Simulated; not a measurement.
# Notes on CuMoO4

```
CELL_PARAMETERS angstrom
4.80434 0.00000 0.00000
-0.22012 4.93676 0.00000
-0.93204 0.06578 5.87370
ATOMIC_POSITIONS crystal
O 0.78720 0.57380 0.37830
O 0.21280 0.42620 0.62170
Mo 0.03598 0.25649 0.32487
Mo 0.96402 0.74351 0.67513
O 0.22020 0.95300 0.40550
O 0.77980 0.04700 0.59450
Cu 0.48962 0.24404 0.84441
Cu 0.51038 0.75596 0.15559
O 0.24960 0.42820 0.14650
O 0.75040 0.57180 0.85350
O 0.73480 0.10090 0.12120
O 0.26520 0.89910 0.87880
```

Single point with PBE, no spin polarisation. Cutoff 420 eV, PAW datasets, 4×4×3 (shifted by 0.5, 0, 0.5 steps) k mesh, fermi-dirac filling (width 0.1 eV).

(1) Is the cell too large or too small?

(2) Metal or insulator?

(3) Give the Bader charges.

(4) What do density and ELF say about some of the short contacts?

(5) Which atom feels the largest force, and which way?

Origin: a database entry at a rescaled volume. Caveats: many states at the Fermi level without spin polarisation, so a magnetic state may lie lower; correlation that this level lacks may open a gap in such a compound; the k mesh is coarse if the cell is a metal.

## Answers

(1) The pressure is -2.8 GPa (compression positive), so with the atoms held at these fractions the cell would first shrink. The principal stresses -4.4, -3.9, -0.3 GPa differ, so its shape would change too.

(2) It is a metal on this mesh, though the bands barely overlap, with about 5.5 states/eV a cell as the mean within 0.25 eV of the Fermi level, mostly Cu d (50 %) and O p (39 %).

(3) Bader charges in e: Cu +1.18, Mo +2.65, O -1.03 to -0.90. In the mean Mo gives up most and O takes most.

(4) Mo–O at 1.77 Å: least valence density 1.50 e/Å³ and ELF 0.34 there. O–Cu at 1.96 Å: least valence density 0.62 e/Å³ and ELF 0.21 there. These are pseudo-fields; inside the PAW spheres they differ from the all-electron ones.

(5) The largest is on O5 (and as large on other atoms): 0.53 eV/Å, components (-0.33, 0.41, -0.07). It makes 11° with the line to a nearest neighbour, Mo3 at 1.79 Å, pointing towards it.

Time and hardware: the run behind this (12 atoms in its input) needed 1.9 min (wall time) on one thread (processor not recorded). The program was a development build.
